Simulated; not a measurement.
Mo3S4 at a changed volume — quadrupolar parameters

The cell is a COD entry, relaxed with PBE at fixed cell and then changed (volume scaled by 1.06, ions relaxed).

```cif
data_Mo3S4
_symmetry_space_group_name_H-M 'R-3:H'
_symmetry_Int_Tables_number 148
_cell_length_a 9.3804
_cell_length_b 9.3804
_cell_length_c 11.0934
_cell_angle_alpha 90.000
_cell_angle_beta 90.000
_cell_angle_gamma 120.000
loop_
_atom_site_label
_atom_site_type_symbol
_atom_site_symmetry_multiplicity
_atom_site_Wyckoff_symbol
_atom_site_fract_x
_atom_site_fract_y
_atom_site_fract_z
Mo Mo 18 f 0.8257 0.8393 0.3909
S7 S 6 c 0.0000 0.0000 0.2250
S9 S 18 f 0.9757 0.6896 0.4177
```

One atom of each set is listed; the run and its k-mesh use a cell of 14 atoms with edges of 6.56, 6.56, 6.56 Å.

The numbers come from a DFT calculation (PBE, plane waves and PAW, scalar-relativistic, 420 eV cutoff, Γ-centred 6×6×6 k-points, Fermi–Dirac smearing 0.05 eV).

V_zz is the principal component of the electric field gradient with the largest magnitude, η = (V_xx − V_yy)/V_zz and C_Q = eQV_zz/h. ν_Q = 3|C_Q|/[2I(2I − 1)].

Mo-97: I = 5/2, Q = 255.0 mb; 33S: I = 3/2, Q = -69.40 mb. Q values from Pyykkö, Mol. Phys. 116, 1328 (2018).

```tsv
site	atoms	first shell	C_Q (MHz)	η	ν_Q (MHz)
Mo	6	5 S at 2.42–2.46 Å; also 2 Mo at 2.73 Å	-15.5	0.49	2.32
S7	2	3 Mo at 2.42 Å	2.59	0.00	1.30
S9	6	4 Mo at 2.45–2.46 Å	7.24	0.84	3.62
```

An axis of threefold or higher order runs through S7, so V_zz lies along it and η is zero.

With no gap above 0.1 eV, as in a metal, the gradients can converge slowly in k. Without spin–orbit coupling (the program notes it for Mo) the gradients can shift by some per cent, and by up to a factor of two, as the program warns.

The relaxation (5 steps) took 75 s of wall time (4.4 min of CPU time) and 1.3 GiB at its peak, on 4 threads of Intel Xeon Platinum 8259CL CPU @ 2.50GHz (Skylake/Cascade Lake) (x86_64; 16 cores open to the job, memory cap 8.0 GiB, no GPU), a shared host with a load of 0.7 a core.
